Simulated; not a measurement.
# NbRh₃: what symmetry allows forces and stress to be

```yaml
crystal:
  lattice:
    - [3.96245, 0.03857, 0.00000]
    - [0.03857, 3.99817, 0.00000]
    - [0.00000, 0.00000, 3.99952]
  atoms:
    - { symbol: Nb, position: [0.03089, 0.00615, 0.00000] }
    - { symbol: Rh, position: [0.99494, 0.48191, 0.50000] }
    - { symbol: Rh, position: [0.46578, 0.00995, 0.50000] }
    - { symbol: Rh, position: [0.50838, 0.50199, 0.00000] }
```

The calculation used an electronic-structure code, DFT PBE, scalar-relativistic, plane waves, PAW.

Cutoff 420 eV; k points 10×10×10 on the computed 4-atom cell (Γ-centred); Gaussian smearing, width 0.10 eV; no spin polarisation.

This distorted cell has space group Pm, with 2 operations.

Without a calculation: in which directions can each atom feel a force?

A force must be left unchanged by every operation that keeps its atom in place, so it lies in the space that those operations leave fixed. Atoms that the group maps onto each other feel forces of one size.
| atom | site symmetry | operations at the site | equivalent to atom | allowed force (Cartesian) |
| --- | --- | --- | --- | --- |
| Nb1 | m | 2 | 1 | in the plane normal to (0.00, 0.00, 1.00) |
| Rh2 | m | 2 | 2 | in the plane normal to (0.00, 0.00, 1.00) |
| Rh3 | m | 2 | 3 | in the plane normal to (0.00, 0.00, 1.00) |
| Rh4 | m | 2 | 4 | in the plane normal to (0.00, 0.00, 1.00) |

That leaves 8 independent force components of 12, tied by 2 conditions that the forces sum to zero, so 6 remain. A relaxation in this cell that keeps the symmetry moves the atoms in these directions alone.

And the stress tensor?

It must be invariant under the point group, which leaves 4 independent components: yz, xz vanish.

Do the computed values obey this?

Yes. Forces (eV/Å):
```
Nb1 -0.622 -0.056  0.000
Rh2 -0.187  0.774  0.000
Rh3  1.184 -0.724  0.000
Rh4 -0.375  0.006  0.000
```

Stress (GPa, compression positive, xx yy zz yz xz xy): -10.83 -13.58 -13.41 0.00 0.00 -4.19. The program imposes the same operations on density, forces and stress, so this confirms the analysis and is no independent test of the calculation.

Run time: the PBE single point behind this (4 atoms in its input) took 1.7 min on one thread (processor not recorded). The command was `dft run input.yaml --threads 1 --pin off --max-ram 1331MiB --backend cpu --events-out ev --progress --plain --runs-dir out`. The program was a development build.
